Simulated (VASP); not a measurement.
# BaO2 (I4/mmm) in VASP: a series of runs

The runs below take BaO2 through single point, relaxation of cell and atoms, with PBE+D3(BJ).

All numbers are computed with VASP 6.6.1; they aren't measurements. Logs are shortened: lines on timing, memory, paths and dates and some standing lists are left out, and cuts for length are marked.

## 1. Starting point

It takes space group I4/mmm (No. 139, tetragonal). Conventional cell: a = 3.808 Å, b = 3.808 Å, c = 6.849 Å, α = 90.00°, β = 90.00°, γ = 90.00°. Ba (site symmetry 4/mmm) is surrounded by 10 O at 2.68 to 2.79 Å. O (site symmetry 4mm) is surrounded by 1 O at 1.49 Å.

The cell is a database's computed one.

## 2. Single point, PBE+D3(BJ)

Input file INCAR:

```
SYSTEM = BaO2
PREC = Accurate
ENCUT = 520
EDIFF = 1E-7
ISMEAR = 0
SIGMA = 0.02
LREAL = .False.
LASPH = .True.
NELM = 100
ALGO = Fast
ISIF = 2
LWAVE = .False.
LCHARG = .False.
GGA = PE
IVDW = 12
NBANDS = 18
```

Input file KPOINTS:

```
Automatic mesh
0
Gamma
  10 10 10
  0 0 0
```

Input file POSCAR:

```
BaO2
1.0
   -1.9040281488      1.9040281488      3.4245802017
    1.9040281488     -1.9040281488      3.4245802017
    1.9040281488      1.9040281488     -3.4245802017
Ba O
1 2
Direct
    0.0000000000      0.0000000000      0.0000000000
    0.3913496859      0.3913496859      0.0000000000
    0.6086503141      0.6086503141      0.0000000000
```

Potentials or basis: VASP PAW PBE potentials, release 64 (Ba_sv, O).

Command:

```
cat potpaw_PBE.64/Ba_sv/POTCAR potpaw_PBE.64/O/POTCAR > POTCAR
mpirun -np 1 vasp_std > vasp.out
```

OUTCAR:

```text
SYSTEM = BaO2
   PREC = Accurate
   ENCUT = 520
   EDIFF = 1E-7
   ISMEAR = 0
   LREAL = .False.
   LASPH = .True.
   NELM = 100
   ISIF = 2
   GGA = PE
   IVDW = 12
 IVDW          = 12

 ion  position               nearest neighbor table
   1  0.000  0.000  0.000-   2 2.68   3 2.68   3 2.79   2 2.79   3 2.79   2 2.79   3 2.79   2 2.79
                             2 2.79   3 2.79
   2  0.391  0.391  0.000-   3 1.49   1 2.68   1 2.79   1 2.79   1 2.79   1 2.79
   3  0.609  0.609  0.000-   2 1.49   1 2.68   1 2.79   1 2.79   1 2.79   1 2.79

  LATTYP: Found a body centered tetragonal cell.
 ALAT       =     3.8080562976
 C/A-ratio  =     1.7985974650

  Lattice vectors:

 A1 = (  -1.9040281488,   1.9040281488,   3.4245802017)
 A2 = (   1.9040281488,  -1.9040281488,   3.4245802017)
 A3 = (   1.9040281488,   1.9040281488,  -3.4245802017)

Analysis of symmetry for initial positions (statically):
=====================================================================
 Subroutine PRICEL returns:
 Original cell was already a primitive cell.

 Routine SETGRP: Setting up the symmetry group for a
 body centered tetragonal supercell.

 Subroutine GETGRP returns: Found 16 space group operations
 (whereof 16 operations were pure point group operations)
 out of a pool of 16 trial point group operations.

The static configuration has the point symmetry D_4h.

Analysis of symmetry for dynamics (positions and initial velocities):
=====================================================================
 Subroutine PRICEL returns:
 Original cell was already a primitive cell.

 Routine SETGRP: Setting up the symmetry group for a
 body centered tetragonal supercell.

 Subroutine GETGRP returns: Found 16 space group operations
 (whereof 16 operations were pure point group operations)
 out of a pool of 16 trial point group operations.

The dynamic configuration has the point symmetry D_4h.

 Subroutine INISYM returns: Found 16 space group operations
 (whereof 16 operations are pure point group operations),
 and found     1 'primitive' translations

----------------------------------------------------------------------------------------

                                     Primitive cell

  volume of cell :      49.6608

  direct lattice vectors                    reciprocal lattice vectors
    -1.904028149  1.904028149  3.424580202     0.000000000  0.262601160  0.146003297
     1.904028149 -1.904028149  3.424580202     0.262601160  0.000000000  0.146003297
     1.904028149  1.904028149 -3.424580202     0.262601160  0.262601160  0.000000000

  length of vectors
     4.356420083  4.356420083  4.356420083     0.300460200  0.300460200  0.371374122

  position of ions in fractional coordinates (direct lattice)
     0.000000000  0.000000000  0.000000000
     0.391349686  0.391349686  0.000000000
     0.608650314  0.608650314  0.000000000

  ion indices of the primitive-cell ions
   primitive index   ion index
                 1           1
                 2           2
                 3           3

----------------------------------------------------------------------------------------

 KPOINTS: Automatic mesh

Automatic generation of k-mesh.
 Grid dimensions read from file:
 generate k-points for:   10   10   10

 Generating k-lattice:

  Cartesian coordinates                     Fractional coordinates (reciprocal lattice)
     0.000000000  0.026260116  0.014600330     0.100000000  0.000000000  0.000000000
     0.026260116  0.000000000  0.014600330     0.000000000  0.100000000  0.000000000
     0.026260116  0.026260116  0.000000000     0.000000000  0.000000000  0.100000000

  Length of vectors
     0.030046020  0.030046020  0.037137412

  Shift w.r.t. Gamma in fractional coordinates (k-lattice)
     0.000000000  0.000000000  0.000000000

 Subroutine IBZKPT returns following result:
 ===========================================

 Found    102 irreducible k-points:

 Following reciprocal coordinates:
            Coordinates               Weight
  0.000000  0.000000  0.000000      1.000000
  0.100000  0.000000  0.000000      8.000000
  0.200000  0.000000  0.000000      8.000000
  0.300000  0.000000  0.000000      8.000000
  0.400000  0.000000  0.000000      8.000000
  0.500000 -0.000000  0.000000      4.000000
[... 16 lines left out ...]
  0.300000  0.300000  0.000000      8.000000
  0.400000  0.300000 -0.000000     16.000000
 [... further k-points ...]
   k-points           NKPTS =    102   k-points in BZ     NKDIM =    102   number of bands    NBANDS=     18
   number of dos      NEDOS =    301   number of ions     NIONS =      3
   total plane-waves  NPLWV =  32768
   dimension x,y,z NGX =    32 NGY =   32 NGZ =   32
   dimension x,y,z NGXF=    64 NGYF=   64 NGZF=   64
   ions per type =               1   2
   NGX,Y,Z   is equivalent  to a cutoff of  12.21, 12.21, 12.21 a.u.
   NGXF,Y,Z  is equivalent  to a cutoff of  24.42, 24.42, 24.42 a.u.
 SYSTEM =  BaO2
   PREC   = accura    normal or accurate (medium, high low for compatibility)
   ISTART =      0    job   : 0-new  1-cont  2-samecut
   ICHARG =      2    charge: 1-file 2-atom 10-const
   ISPIN  =      1    spin polarized calculation?
   LNONCOLLINEAR =      F non collinear calculations
   LSORBIT =      F    spin-orbit coupling
   LASPH  =      T    aspherical Exc in radial PAW
   ENCUT  =  520.0 eV  38.22 Ry    6.18 a.u.   8.10  8.10  8.10*2*pi/ulx,y,z
   NELM   =    100;   NELMIN=  2; NELMDL= -5     # of ELM steps
   EDIFF  = 0.1E-06   stopping-criterion for ELM
   LREAL  =      F    real-space projection
   EDIFFG = 0.1E-05   stopping-criterion for IOM
   NSW    =      0    number of steps for IOM
   IBRION =     -1    ionic relax: 0-MD 1-quasi-New 2-CG
   NFREE  =      0    steps in history (QN), initial steepest desc. (CG)
   ISIF   =      2    stress and relaxation
   ISYM   =      2    0-nonsym 1-usesym 2-fastsym
   POTIM  = 0.5000    time-step for ionic-motion
   TEBEG  =    0.0;   TEEND  =   0.0 temperature during run
   PSTRESS=    0.0 pullay stress
   NELECT =      22.0000    total number of electrons
   NUPDOWN=      -1.0000    fix difference up-down
   EMIN   =  10.00;   EMAX   =-10.00  energy-range for DOS
   EFERMI =   0.00;   METHOD = LEGACY
   ISMEAR =     0;   SIGMA  =   0.02  broadening in eV -4-tet -1-fermi 0-gaus
[... 29 lines left out ...]
  ---------------------------------------------------
  free energy    TOTEN  =       -17.34557781 eV

  energy without entropy =      -17.34557781  energy(sigma->0) =      -17.34557781

 E-fermi :   2.5367     XC(G=0):  -9.9229

 val. band max:        2.4388617806   @ k =   0.5000   0.5000   0.5000
 cond. band min:       4.6383149298   @ k =   0.5000   0.5000   0.5000
 fundamental gap:      2.1994531492
 Fermi energy:         2.5366827028

 k-point     1 :       0.0000    0.0000    0.0000
  band No.  band energies     occupation
      1     -23.9000      2.00000
      2     -18.1583      2.00000
      3     -11.8971      2.00000
      4      -8.6398      2.00000
      5      -8.6090      2.00000
      6      -8.6090      2.00000
[... 10 lines left out ...]
     17      10.2433      0.00000
     18      10.2433      0.00000

 k-point     2 :       0.1000    0.0000    0.0000
  band No.  band energies     occupation
      1     -23.8757      2.00000
      2     -18.1935      2.00000
      3     -11.9145      2.00000
      4      -8.6887      2.00000
      5      -8.6373      2.00000
      6      -8.5921      2.00000
[... 10 lines left out ...]
     17       9.9292      0.00000
     18      10.1936      0.00000

 k-point     3 :       0.2000    0.0000    0.0000
  band No.  band energies     occupation
      1     -23.8106      2.00000
      2     -18.2879      2.00000
      3     -11.9598      2.00000
      4      -8.8091      2.00000
      5      -8.7080      2.00000
      6      -8.5466      2.00000
[... 10 lines left out ...]
     17      10.4680      0.00000
     18      10.4741      0.00000

 k-point     4 :       0.3000    0.0000    0.0000
  band No.  band energies     occupation
      1     -23.7270      2.00000
      2     -18.4083      2.00000
      3     -12.0154      2.00000
      4      -8.9451      2.00000
      5      -8.7893      2.00000
      6      -8.4873      2.00000
[... 10 lines left out ...]
     17      11.1468      0.00000
     18      11.2361      0.00000

 k-point     5 :       0.4000    0.0000    0.0000
  band No.  band energies     occupation
      1     -23.6564      2.00000
      2     -18.5089      2.00000
      3     -12.0602      2.00000
      4      -9.0468      2.00000
      5      -8.8505      2.00000
      6      -8.4367      2.00000
[... 10 lines left out ...]
     17      11.7158      0.00000
     18      12.0692      0.00000

 k-point     6 :       0.5000   -0.0000    0.0000
  band No.  band energies     occupation
      1     -23.6288      2.00000
      2     -18.5483      2.00000
      3     -12.0772      2.00000
      4      -9.0839      2.00000
      5      -8.8728      2.00000
      6      -8.4167      2.00000
[... 10 lines left out ...]
     17      11.9408      0.00000
     18      12.5713      0.00000

 k-point     7 :       0.1000    0.1000    0.0000
  band No.  band energies     occupation
      1     -23.8450      2.00000
      2     -18.2331      2.00000
      3     -11.9387      2.00000
      4      -8.8019      2.00000
      5      -8.7295      2.00000
      6      -8.5515      2.00000
[... 10 lines left out ...]
     17      10.1755      0.00000
     18      10.4789      0.00000

 k-point     8 :       0.2000    0.1000   -0.0000
  band No.  band energies     occupation
      1     -23.7783      2.00000
      2     -18.3209      2.00000
      3     -11.9905      2.00000
      4      -8.9253      2.00000
      5      -8.8433      2.00000
      6      -8.5264      2.00000
[... 10 lines left out ...]
     17      10.7506      0.00000
     18      11.1518      0.00000
[... 229 lines left out ...]
     17      11.8544      0.00000
     18      13.1807      0.00000

 k-point    20 :      -0.4000    0.2000    0.0000
  band No.  band energies     occupation
      1     -23.6300      2.00000
      2     -18.4577      2.00000
      3     -12.1323      2.00000
      4      -9.1253      2.00000
      5      -8.8652      2.00000
      6      -8.6948      2.00000
[... 10 lines left out ...]
     17      11.1292      0.00000
     18      12.2023      0.00000

 k-point    21 :      -0.3000    0.2000    0.0000
  band No.  band energies     occupation
      1     -23.6934      2.00000
      2     -18.3946      2.00000
      3     -12.0758      2.00000
      4      -9.0563      2.00000
      5      -8.7005      2.00000
      6      -8.6119      2.00000
[... 10 lines left out ...]
     17      10.3022      0.00000
     18      11.6106      0.00000

 k-point    22 :      -0.2000    0.2000    0.0000
  band No.  band energies     occupation
      1     -23.7594      2.00000
      2     -18.3314      2.00000
      3     -12.0146      2.00000
      4      -8.9415      2.00000
      5      -8.6028      2.00000
      6      -8.5493      2.00000
[... 10 lines left out ...]
     17       9.8251      0.00000
     18      11.1188      0.00000

 k-point    23 :       0.3000    0.3000    0.0000
  band No.  band energies     occupation
      1     -23.5994      2.00000
      2     -18.4556      2.00000
      3     -12.1844      2.00000
      4      -9.4384      2.00000
      5      -8.8897      2.00000
      6      -8.8417      2.00000
[... 10 lines left out ...]
     17      11.8805      0.00000
     18      13.5294      0.00000

 k-point    24 :       0.4000    0.3000   -0.0000
  band No.  band energies     occupation
      1     -23.5661      2.00000
      2     -18.4568      2.00000
      3     -12.2268      2.00000
      4      -9.5540      2.00000
      5      -9.0793      2.00000
      6      -8.7142      2.00000
[... 10 lines left out ...]
     17      11.8989      0.00000
     18      13.9514      0.00000

 [... further k-points ...]

------------------------ aborting loop because EDIFF is reached ----------------------------------------

 Edisp (eV)   -0.54725

 E8    (eV) :    -0.2604

  FORCE on cell =-STRESS in cart. coord.  units (eV):
  Direction    XX          YY          ZZ          XY          YZ          ZX
  --------------------------------------------------------------------------------------
  -------------------------------------------------------------------------------------
  Total       0.57348     0.57348     0.78572     0.00000     0.00000     0.00000
  in kB      18.50174    18.50174    25.34908     0.00000     0.00000     0.00000
  external pressure =       20.78 kB  Pullay stress =        0.00 kB

 VOLUME and BASIS-vectors are now :
 -----------------------------------------------------------------------------
  energy-cutoff  :      520.00
  volume of cell :       49.66
      direct lattice vectors                 reciprocal lattice vectors
    -1.904028149  1.904028149  3.424580202     0.000000000  0.262601160  0.146003297
     1.904028149 -1.904028149  3.424580202     0.262601160  0.000000000  0.146003297
     1.904028149  1.904028149 -3.424580202     0.262601160  0.262601160  0.000000000

 POSITION                                       TOTAL-FORCE (eV/Angst)
 -----------------------------------------------------------------------------------
      0.00000      0.00000      0.00000         0.000000      0.000000     -0.000000
      0.00000      0.00000      2.68042        -0.000000     -0.000000     -0.214795
      0.00000      0.00000      4.16874        -0.000000     -0.000000      0.214795
 -----------------------------------------------------------------------------------
    total drift:                               -0.000000     -0.000000     -0.000000

  FREE ENERGIE OF THE ION-ELECTRON SYSTEM (eV)
  ---------------------------------------------------
  free  energy   TOTEN  =       -17.8928283746 eV

  energy  without entropy=      -17.8928283746  energy(sigma->0) =      -17.89282837
```

It took 92 s on 1 thread of Intel Xeon Platinum 8559C (Emerald Rapids), shared host; peak memory 0.24 GiB.

What came out:

```yaml
Free_energy: -17.8928 eV
Pressure: 2.1 GPa
Largest_force: 0.215 eV/Å
Band_gap_on_the_k_mesh: 2.20 eV, direct
Dispersion_energy_per_atom: -0.182 eV
```

Forces in eV/Å, atoms in the order of the input:
```
Ba   0.000  0.000  0.000
O    0.000  0.000 -0.215
O    0.000  0.000  0.215
```

Caveat: spin-orbit coupling is left out, which moves the levels of the heavy elements. A k mesh can miss the band edges.

## 3. Relaxation of cell and atoms, PBE+D3(BJ)

This run uses another cell than the first one, of 16.94 Å³/atom, 1.023 times its volume.

Input file INCAR:

```
SYSTEM = BaO2
ALGO = Normal
EDIFF = 1E-6
EDIFFG = -0.01
ENCUT = 600
GGA = PE
IBRION = 2
ISIF = 3
ISMEAR = 0
IVDW = 12
LASPH = .True.
LCHARG = .False.
LREAL = .False.
LWAVE = .False.
NELM = 100
NSW = 100
PREC = Accurate
SIGMA = 0.02
```

Input file KPOINTS:

```
k-points
0
Gamma
  10 10 10
  0 0 0
```

Input file POSCAR:

```
BaO2
1.0
   -1.9190074200      1.9190074200      3.4490995400
    1.9190074200     -1.9190074200      3.4490995400
    1.9190074200      1.9190074200     -3.4490995400
Ba O
1 2
Direct
    0.0000000000      0.0000000000      0.0000000000
    0.3916642400      0.3916642400      0.0000000000
    0.6083357900      0.6083357900      0.0000000000
```

Potentials or basis: VASP PAW PBE potentials, release 64 (Ba_sv, O).

Command:

```
cat potpaw_PBE.64/Ba_sv/POTCAR potpaw_PBE.64/O/POTCAR > POTCAR
mpirun -np 1 vasp_std > vasp.out
```

Run time: 2.2 min. Hardware: 1 thread of Intel Xeon Platinum 8559C (Emerald Rapids), shared host; peak memory 0.28 GiB.

The run converged. Its results:

- Free energy: -17.9065 eV
- Relaxed volume: 16.95 Å³/atom
- Relaxed cell: a = 4.391 Å, b = 4.391 Å, c = 4.391 Å, α = 128.18°, β = 128.18°, γ = 76.34°
- Space group after relaxing (to 0.05 Å): I4/mmm (No. 139)
- Energy gained by relaxing: 0.1 meV/atom
- Ionic steps: 3
- Pressure after relaxing: 0.0 GPa
- Band gap on the k mesh: 2.24 eV, direct
- Dispersion energy per atom: -0.178 eV

The path:
```tsv
step	energy change (eV)	largest force (eV/Å)	pressure (GPa)	volume (Å³)
1	0.0000	0.1094	0.13	50.81
2	0.0007	0.1999	-0.39	50.91
3	-0.0003	0.0004	-0.05	50.84
```

Final structure:
```xyz
3
Lattice="-1.9188 1.9188 3.4521 1.9188 -1.9188 3.4521 1.9188 1.9188 -3.4521" Properties=species:S:1:pos:R:3 pbc="T T T"
Ba    0.0000    0.0000    0.0000
O     0.0000    0.0000    2.7023
O     0.0000    0.0000    4.2019
```

Levels at points of the mesh, in eV from the valence-band top:
```tsv
k point	band 7	band 8	band 9	band 10	band 11	band 12	band 13	band 14	band 15
(0.00, 0.00, 0.00)	-6.11	-3.36	-3.36	-1.09	-1.09	3.31	4.57	4.90	6.98
(0.50, 0.00, 0.00)	-4.88	-4.57	-4.40	-0.43	-0.30	2.97	4.93	5.90	7.05
(0.50, 0.50, 0.00)	-5.54	-3.17	-3.05	-2.15	-0.25	4.62	6.21	6.44	7.75
(0.50, 0.50, 0.50)	-5.17	-3.39	-3.39	0.00	0.00	2.24	4.10	5.77	7.84
```

Caveat: spin-orbit coupling is left out, which moves the levels of the heavy elements. A k mesh can miss the band edges.

## 4. Single point, PBE+D3(BJ)

This run uses another cell than the first one, of 16.94 Å³/atom, 1.023 times its volume.

Input file INCAR:

```
  PREC = Accurate
  ENCUT = 520
  EDIFF = 1E-7
  ISMEAR = 0
  SIGMA = 0.1
  LREAL = F
  LASPH = T
  NELM = 100
  ALGO = Fast
  ISIF = 2
  LWAVE = F
  LCHARG = T
  GGA = PE
  IVDW = 12
  LELF = T
  LVHAR = T
  NBANDS = 18
```

Input file KPOINTS:

```
Automatic mesh
0
Gamma
  6 6 6
```

POSCAR is that of step 3.

Command:

```
cat potpaw_PBE.64/Ba_sv/POTCAR potpaw_PBE.64/O/POTCAR > POTCAR
mpirun -np 1 vasp_std > vasp.out
```

Run time: 57 s. Hardware: 1 thread of Intel Xeon Platinum 8559C (Emerald Rapids), shared host; peak memory 0.22 GiB.

Results (log left out):

- Free energy: -17.9014 eV
- Pressure: 0.2 GPa
- Largest force: 0.123 eV/Å
- Band gap on the k mesh: 2.21 eV, direct
- Dispersion energy per atom: -0.178 eV

Forces in eV/Å, atoms in the order of the input:
```
Ba   0.000  0.000  0.000
O    0.000  0.000 -0.123
O    0.000  0.000  0.123
```

Stress tensor (GPa, compression positive):
```
0.02 0.00 0.00
0.00 0.02 0.00
0.00 0.00 0.64
```

Levels at points of the mesh, in eV from the valence-band top:
```csv
k point,band 8,band 9,band 10,band 11,band 12,band 13,band 14,band 15
"(0.00, 0.00, 0.00)",-3.40,-3.40,-1.09,-1.09,3.30,4.54,4.96,6.96
"(0.50, 0.00, 0.00)",-4.61,-4.44,-0.43,-0.30,3.00,4.92,5.89,7.03
"(0.50, 0.50, 0.00)",-3.21,-3.09,-2.16,-0.25,4.68,6.19,6.42,7.74
"(0.50, 0.50, 0.50)",-3.42,-3.42,0.00,0.00,2.21,4.15,5.75,7.82
```

Caveat: spin-orbit coupling is left out, which moves the levels of the heavy elements. A hybrid or GW would open this gap; PBE tends to underestimate it.

## 5. Overview

```csv
task,cell,k mesh,cutoff (eV),smearing,gap on the mesh (eV),pressure (GPa),largest force (eV/Å)
single point,"I4/mmm, 16.55 Å³/atom",10 × 10 × 10,520,gaussian 0.02 eV,2.20,2.1,0.21
relaxation of cell and atoms,relaxed,10 × 10 × 10,600,gaussian 0.02 eV,2.24,0.0,-
single point,"I4/mmm, 16.94 Å³/atom",6 × 6 × 6,520,gaussian 0.1 eV,2.21,0.2,0.12
```

Alike in all rows: level PBE+D3(BJ); potentials or basis VASP PAW PBE potentials, release 64 (Ba_sv, O); no spin polarisation.

Caveats: spin-orbit coupling is left out, which moves the levels of the heavy elements.

Total energies depend on the potentials used, so only differences within one code and one set of settings carry meaning.
